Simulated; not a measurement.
**Zn3CdS4: vacancy migration on the Zn sublattice**

Level of theory: DFT PBE, scalar-relativistic, plane waves, PAW. The runs took a 420 eV cutoff, a Γ-centred 4×4×4 mesh and Gaussian smearing (0.05 eV). No spin polarisation.

The perfect supercell:

```cif
data_structure
_symmetry_space_group_name_H-M 'P 1'
_symmetry_Int_Tables_number 1
_cell_length_a 7.8675
_cell_length_b 7.8675
_cell_length_c 7.8675
_cell_angle_alpha 60.000
_cell_angle_beta 60.000
_cell_angle_gamma 60.000
_cell_volume 344.35
loop_
_atom_site_label
_atom_site_type_symbol
_atom_site_fract_x
_atom_site_fract_y
_atom_site_fract_z
_atom_site_occupancy
Zn1 Zn 0.50000 0.00000 0.50000 1
Zn2 Zn 0.00000 0.50000 0.00000 1
Zn3 Zn 0.00000 0.00000 0.50000 1
Zn4 Zn 0.50000 0.50000 0.00000 1
Zn5 Zn 0.00000 0.50000 0.50000 1
Zn6 Zn 0.50000 0.00000 0.00000 1
Cd1 Cd 0.00000 0.00000 0.00000 1
Cd2 Cd 0.50000 0.50000 0.50000 1
S1 S 0.63106 0.63106 0.10683 1
S2 S 0.13106 0.13106 0.60683 1
S3 S 0.63106 0.10683 0.63106 1
S4 S 0.13106 0.60683 0.13106 1
S5 S 0.10683 0.63106 0.63106 1
S6 S 0.60683 0.13106 0.13106 1
S7 S 0.63106 0.63106 0.63106 1
S8 S 0.13106 0.13106 0.13106 1
```

Atom 1 (Zn) is removed, leaving a vacancy without charge, and atom 3 jumps 3.93 Å into it. The vacancy and the half-way point are each relaxed at fixed cell, keeping their symmetry. The supercell is small, and one in 6 of its Zn atoms is missing. It repeats after two jumps, so the jumping atom has a vacancy on both sides, which can shift the barrier from that beside a lone vacancy. The vacancy cell reads metallic on the mesh, and any unpaired electron is treated without spin.

(1) How high does the half-way point lie?

Answers

(1) 1.17 eV above the relaxed vacancy, with the jumping atom 0.89 Å off the straight line. This is the barrier if that point is a first-order saddle, which wasn't checked.

Cost: 2 runs of about 6.9 core-minutes in all, on Intel Xeon 6975P-C (Granite Rapids) (shared hosts).